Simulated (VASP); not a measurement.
Here is a VASP 6.6.1 calculation.

The input run.py:

```python
from ase.calculators.vasp import Vasp
from ase.dft.bandgap import bandgap
from ase.io import read

atoms = read('SiRu.cif')
calc = Vasp(
    directory='calc',
    xc='pbe',
    pp='PBE',
    setups='recommended',
    prec='Accurate',
    encut=520,
    ediff=1e-07,
    ismear=0,
    sigma=0.05,
    lreal=False,
    lasph=True,
    nelm=60,
    algo='Normal',
    isif=2,
    lwave=False,
    lcharg=True,
    lmaxmix=4,
    kpts=[9, 9, 9],
    gamma=True,
    nbands=16,
)
atoms.calc = calc

print('energy (eV):', atoms.get_potential_energy())
print('free energy (eV):', atoms.get_potential_energy(force_consistent=True))
efermi = calc.get_fermi_level()
print('Fermi level (eV):', efermi)
path = atoms.cell.bandpath(npoints=40, eps=1e-4)
print('path:', path.path)
calc.set(kpts=path.kpts, reciprocal=True, icharg=11, isym=0, lcharg=False)
calc.calculate(atoms)
print('gap on the path (eV):', bandgap(calc, efermi=efermi)[0])
print('direct gap on the path (eV):', bandgap(calc, efermi=efermi, direct=True)[0])
```

Contents of SiRu.cif:

```cif
data_SiRu
_cell_length_a 2.95449852
_cell_length_b 2.95449852
_cell_length_c 2.95449852
_cell_angle_alpha 90.00000000
_cell_angle_beta 90.00000000
_cell_angle_gamma 90.00000000
_space_group_name_H-M_alt 'P1'
_space_group_name_Hall 'P 1'
_space_group_IT_number 1
loop_
_space_group_symop_operation_xyz
'x,y,z'
loop_
_atom_site_label
_atom_site_type_symbol
_atom_site_symmetry_multiplicity
_atom_site_Wyckoff_symbol
_atom_site_fract_x
_atom_site_fract_y
_atom_site_fract_z
_atom_site_occupancy
Ru1 Ru 1 a 0.0000000000 0.0000000000 0.0000000000 1
Si1 Si 1 a 0.5000000000 0.5000000000 0.5000000000 1
```

Potentials or basis: VASP PAW PBE potentials, release 64 (Ru_pv, Si).

Run with:

```bash
$ python run.py
```

Problem. What does it give for the band gap along the path?

Solution. None (metal or under the smearing width).

Levels at the corners of the path, in eV from the Fermi level:
```
point  band 7  band 8  band 9  band 10  band 11  band 12
    Γ   -0.91   -0.91   -0.91     2.52     2.52     2.52
    X   -3.22   -3.22   -0.60     1.05     5.51     8.46
    M   -4.17   -2.40   -2.40     0.58     2.95     4.22
    Γ   -0.91   -0.91   -0.91     2.52     2.52     2.52
    R   -3.38    0.68    0.68     2.74     2.74     2.74
    X   -3.22   -3.22   -0.60     1.05     5.51     8.46
    M   -4.17   -2.40   -2.40     0.58     2.95     4.22
    R   -3.38    0.68    0.68     2.74     2.74     2.74
```

Caveat: the log is that of the step along the path at fixed density, whose energy, stress, charges and moments have no meaning.

Time and hardware: the PBE band structure behind this (2 atoms in its input) took 18 s on one MPI rank of Intel Xeon Platinum 8488C (Sapphire Rapids). The host was shared with other jobs.
